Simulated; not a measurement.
**Calculated 23Na nuclear quadrupole resonance for Na₂Zn₂O₃**

Cell: a Materials Project structure (computed, not necessarily an observed phase), taken as it stands.

Space group P4_32_12 (No. 96); a = 6.1572, c = 9.3432 Å.

| site | Wyckoff | site symmetry | x | y | z |
| --- | --- | --- | --- | --- | --- |
| Na | 8b | 1 | 0.7467 | 0.5337 | 0.6469 |
| Zn | 8b | 1 | 0.2553 | 0.4569 | 0.6143 |
| O17 | 4a | ..2 | 0.3207 | 0.6793 | 0.7500 |
| O18 | 8b | 1 | 0.2430 | 0.5134 | 0.4053 |

One atom of each set is listed.

Level of theory: DFT, r2SCAN, plane waves and PAW, scalar-relativistic, 500 eV cutoff, Γ-centred 4×4×3 k-points, Fermi–Dirac smearing 0.02 eV.

23Na: I = 3/2, Q = 104.0 mb (year-2017 value). Static lattice, zero field.

**Question.** At which frequencies do the 23Na NQR lines lie?

**Answer.** For I = 3/2 there is one line, ν = (|C_Q|/2)(1 + η²/3)^½.

| site | atoms | V_zz (10²¹ V/m²) | C_Q (MHz) | η | line frequencies (MHz) |
| --- | --- | --- | --- | --- | --- |
| Na | 8 | -1.66 | -4.18 | 0.21 | 2.10 |

The run took 3.3 min of wall time (3.3 min of CPU time) and 1.4 GiB at its peak, on 1 thread of Arm Neoverse V1 (aarch64; 8 cores open to the job, memory cap 2.5 GiB, no GPU), a shared host with a load of 0.3 a core.
